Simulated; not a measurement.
# WO2: how the energy converges with the cutoff

WO2, P1, a = 3.197 Å, b = 4.801 Å, c = 5.747 Å, α, β, γ = 90.1°, 122.8°, 89.0°. The program: PBEsol, PAW, cutoff varied, Γ-centred 10×6×6 mesh on 6 atoms, Gaussian smearing 0.10 eV; no spin polarisation. Single points at one geometry with displaced atoms, the cutoff alone changed; ΔE is the energy at zero smearing over the run at 600 eV. The runs up to 350 eV lie under the cutoff recommended for these PAW datasets.

| cutoff (eV) | ΔE (meV/atom) |
| --- | --- |
| 200 | 5369.95 |
| 250 | 1383.12 |
| 300 | 323.86 |
| 350 | 65.06 |
| 420 | ? |

**Question.** Assume ΔE falls exponentially with the cutoff, fit y = ln ΔE against x, the cutoff in eV, to the other rows, and predict the missing value.

**Answer.** y = 8.589, 7.232, 5.780, 4.175. Means x = 275.0, y = 6.4440; Σ(Δx)² = 12500, ΣΔxΔy = -367.4; the slope is their ratio. y = 14.53 − 0.02939 x, a factor of ten per 78 eV. At 420 eV this gives ΔE = 8.90 meV/atom. The run gave 4.55, a ratio of 1.96. Between neighbouring rows the decay runs from a factor of ten per 61 eV to one per 85 eV, so one exponential is only a rough guide.

Cost: 6 runs of about 2.6 core-minutes in all, on Intel Xeon Processor @ 2.70GHz (shared hosts).